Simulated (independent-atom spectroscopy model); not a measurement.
Calculated thin-foil intensities (RBEB ionisation, xraylib yields and rates) for an ideal detector. Only a fixed set of main lines is modelled (Kα, Kβ; from Sc Lℓ, Lη, Lα, Lβ1-4,6,15, Lγ1-3; from Gd Mα and Mβ, which are rough), and Siegbahn partners within 80 eV are merged at their weighted mean. Lines under 0.5 % are left out. Conditions: 120 keV beam, spectrum up to 10 keV.

Task: Which composition gives this spectrum?

| energy (keV) | relative intensity |
| --- | --- |
| 0.677 | 100.0 |
| 2.422 | 54.6 |
| 2.525 | 27.8 |
| 9.419 | 1.6 |

In this model the signal per atom, relative to the largest, is 0.366 for the peak at 0.677, 1.00 for the peak at 2.422.

A. BiF₃
B. Bi₂F₃
C. BiF₄
D. BiF₅

Result: D. Assignments: 0.677 F Kα1,2, 2.422 Bi Mα1,2, 2.525 Bi Mβ, 9.419 Bi Lℓ. Intensity over signal per atom gives F 100.0/0.366 ≈ 270, Bi 54.6/1.00 ≈ 55, in the ratio 5 : 1.
